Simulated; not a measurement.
**ScF₃: gradients before and after relaxing the atoms**

Start: an entry of the Crystallography Open Database (COD; perhaps a calculated or model structure).

Space group R-3c:H (No. 167); a = 5.2444, c = 14.1092 Å, γ = 120.00°.

```csv
site,Wyckoff,site symmetry,x,y,z
Sc,6b,-3.,0.0000,0.0000,0.5000
F,18e,.2,0.9356,0.2690,0.4167
```

One atom of each set is listed; the run and its k-mesh use a cell of 8 atoms with edges of 5.59, 5.59, 5.59 Å.

Method: Kohn–Sham DFT, r2SCAN, plane waves and PAW, scalar-relativistic, 500 eV cutoff, Γ-centred 8×8×8 k-points, Fermi–Dirac smearing 0.01 eV.

The largest force at the start is 0.21 eV/Å. Relaxing the ions at fixed cell moves them by 0.080 Å at most (atom 4, F) and 0.070 Å rms.

```csv
site,moved (Å),first shell before,first shell after,V_zz before (10²¹ V/m²),η before
Sc,0.000,6 F at 1.99 Å,6 F at 2.01 Å,-0.87,0.00
F,0.080,"2 Sc at 1.99 Å, angle 149°","2 Sc at 2.01 Å, angle 144°",4.76,0.17
```

Task: What are V_zz and η after the relaxation?

Result: 

| site | V_zz after | η after | change of V_zz |
| --- | --- | --- | --- |
| Sc | -0.46 | 0.00 | +0.41 |
| F | 5.06 | 0.21 | +0.30 |

The largest change of V_zz is on Sc, from -0.87 to -0.46. In per cent, |V_zz| changes by -47 on Sc, +6 on F (all sites that start above 0.5).

Run times: of two timed runs behind this (inputs of 8 atoms), the shorter took 45 s of wall time and the longer 2.2 min, on one thread of Arm Neoverse V1. Launch command: `dft run input.yaml --threads 1 --pin off --max-ram 3072MiB --backend cpu --events-out ev --progress --plain --runs-dir out`. The hosts were shared, and the program was a development build.
